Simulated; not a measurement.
## NbB2: the effect of functional

The system is NbB2.

```
Nb B
1.0
     3.02300    0.00000    0.00000
    -1.51150    2.61800    0.00000
     0.00000    0.00000    3.23851
Nb B
1 2
Direct
  0.00000 0.00000 0.00000
  0.66667 0.33333 0.50000
  0.33333 0.66667 0.50000
```

The cell isn't the ideal one: volume scaled by 0.94.

Alike in all runs:

| Item | Value |
| --- | --- |
| Program | unnamed code |
| Task | single point |
| Potentials or basis | all-electron LAPW, scalar-relativistic |
| Basis error allowed | 0.002 eV/atom |
| k mesh | 10 × 10 × 8 |
| Occupations | fermi-dirac, width 0.05 eV |
| Spin | no spin polarisation |

Q: One run gave: pressure 15.5 GPa. Which functional did it use?
A. r2SCAN
B. PBEsol
C. LDA

A: C.

| functional | cutoff | pressure (GPa) |
| --- | --- | --- |
| LDA | 286 eV (chosen from the basis error) | 15.5 |
| PBEsol | 283 eV (chosen from the basis error) | 21.7 |
| r2SCAN | 282 eV (chosen from the basis error) | 26.8 |

Wall-clock times with 3 atoms in the input: LDA single point, 5.9 s on 2 threads of Arm Neoverse V2; PBEsol single point, 6.4 s on 2 threads of Arm Neoverse V1; r2SCAN single point, 6.9 s on 2 threads of Arm Neoverse V2. Each time covers all that its run computed. The hosts were shared, and the program was a development build.
